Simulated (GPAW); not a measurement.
The system is SnAu (Yuanjiangite).

```xyz
4
Lattice="4.3140 0.0000 0.0000 -2.1570 3.7360 0.0000 0.0000 0.0000 5.5120" Properties=species:S:1:pos:R:3 pbc="T T T"
Au    0.0000    0.0000    2.7560
Au    0.0000    0.0000    0.0000
Sn    2.1570    1.2453    4.1340
Sn    0.0000    2.4907    1.3780
```

| Property | Result |
| --- | --- |
| Program | GPAW 26.7.0 |
| Task | relaxation of cell and atoms |
| Functional | PBEsol |
| Potentials or basis | PAW data sets generated in the run's folder for this functional |
| Cutoff | 600 eV |
| Basis | pw |
| k mesh | 5 × 5 × 3 |
| Occupations | fermi-dirac, width 0.05 eV |
| Spin | no spin polarisation |

At the start: pressure 1.9 GPa; volume 22.21 Å³/atom.

Q: Where does the relaxation end?

A: Over 3 steps the energy falls by 2.7 meV/atom and the volume is 22.64 Å³/atom (+1.9 %); space group P6_3/mmc (No. 194, to 0.05 Å).

Step by step:
| step | energy change (eV) | largest force (eV/Å) | pressure (GPa) | volume (Å³) |
| --- | --- | --- | --- | --- |
| 1 | 0.0000 | 0.0000 | 1.94 | 88.84 |
| 2 | -0.0030 | 0.0000 | 1.64 | 89.09 |
| 3 | -0.0110 | 0.0000 | 0.04 | 90.57 |

Final structure:
```cif
data_structure
_symmetry_space_group_name_H-M 'P 1'
_symmetry_Int_Tables_number 1
_cell_length_a 4.3412
_cell_length_b 4.3412
_cell_length_c 5.5493
_cell_angle_alpha 90.000
_cell_angle_beta 90.000
_cell_angle_gamma 120.000
_cell_volume 90.57
loop_
_atom_site_label
_atom_site_type_symbol
_atom_site_fract_x
_atom_site_fract_y
_atom_site_fract_z
_atom_site_occupancy
Au1 Au 0.00000 0.00000 0.50000 1
Au2 Au 0.00000 0.00000 0.00000 1
Sn1 Sn 0.66667 0.33333 0.75000 1
Sn2 Sn 0.33333 0.66667 0.25000 1
```

Caveat: the k mesh is coarse (spacing up to 0.38 Å⁻¹), so the values aren't converged; with these Cu and Au data sets, volumes or pressures lay over 1.5 % or 2 GPa off other programs in two to four cells of ten; the real-space grid changes only in steps as the cell moves.

The PBEsol cell relaxation behind this (4 atoms in its input) took 1.7 min on one thread of Arm Neoverse V1. The host was shared with other jobs.
